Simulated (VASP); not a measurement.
AlP: band structure with PBEsol

**What was measured.**

A printed reference work, data compilation reports, for a bulk crystal of AlP at 4.2 K: band gap 2.505 eV (indirect).

The system is AlP.

```
P Al
1.0
     0.00000    2.72550    2.72550
     2.72550    0.00000    2.72550
     2.72550    2.72550    0.00000
P Al
1 1
Cartesian
  4.0882 4.0882 4.0882
  0.0000 0.0000 0.0000
```

```yaml
Program: VASP 6.6.1
Task: band structure
Functional: PBEsol
Potentials_or_basis: VASP PAW PBE potentials, release 64 (P, Al)
Cutoff: 520 eV
k_mesh: 8 × 8 × 8
Occupations: gaussian, width 0.02 eV
Spin: no spin polarisation
Ladder: gaps
Further_INCAR_settings: ALGO = Fast; EDIFF = 1e-07
```

```json
{
  "Band gap on the k mesh": "1.43 eV, indirect (least direct gap 3.25 eV)",
  "Band gap along the path": "1.43 eV, indirect (least direct gap 3.25 eV)"
}
```

Levels at the corners of the path, in eV from the valence-band top:
```csv
point,band 2,band 3,band 4,band 5,band 6,band 7
Γ,0.00,0.00,0.00,3.25,4.52,4.52
X,-5.36,-2.13,-2.13,1.43,2.37,11.04
X,-5.36,-2.13,-2.13,1.43,2.37,11.04
W,-4.95,-3.24,-2.88,4.22,5.93,6.05
W,-4.95,-3.24,-2.88,4.22,5.93,6.05
K,-5.06,-3.50,-1.76,2.31,5.04,8.43
K,-5.06,-3.50,-1.76,2.31,5.04,8.43
Γ,0.00,0.00,0.00,3.25,4.52,4.52
Γ,0.00,0.00,0.00,3.25,4.52,4.52
L,-5.60,-0.77,-0.77,2.75,4.75,4.75
L,-5.60,-0.77,-0.77,2.75,4.75,4.75
U,-5.06,-3.50,-1.76,2.31,5.04,8.43
U,-5.06,-3.50,-1.76,2.31,5.04,8.43
W,-4.95,-3.24,-2.88,4.22,5.93,6.05
W,-4.95,-3.24,-2.88,4.22,5.93,6.05
L,-5.60,-0.77,-0.77,2.75,4.75,4.75
L,-5.60,-0.77,-0.77,2.75,4.75,4.75
K,-5.06,-3.50,-1.76,2.31,5.04,8.43
U,-5.06,-3.50,-1.76,2.31,5.04,8.43
X,-5.36,-2.13,-2.13,1.43,2.37,11.04
```

It took 15 s on 1 thread of AMD EPYC 9R45 96-Core Processor (Zen 5), on a shared host, peak memory 0.16 GiB.

Measured gap of AlP: 2.505 eV (indirect; 4.2 K; a printed reference work, data compilation). This calculation gives 1.43 eV (-1.08 eV). The value is that of PBEsol, without temperature or zero-point motion. Semilocal functionals fall short of measured gaps as a rule.

Caveat: the log is that of the step along the path at fixed density, whose energy, stress, charges and moments have no meaning.
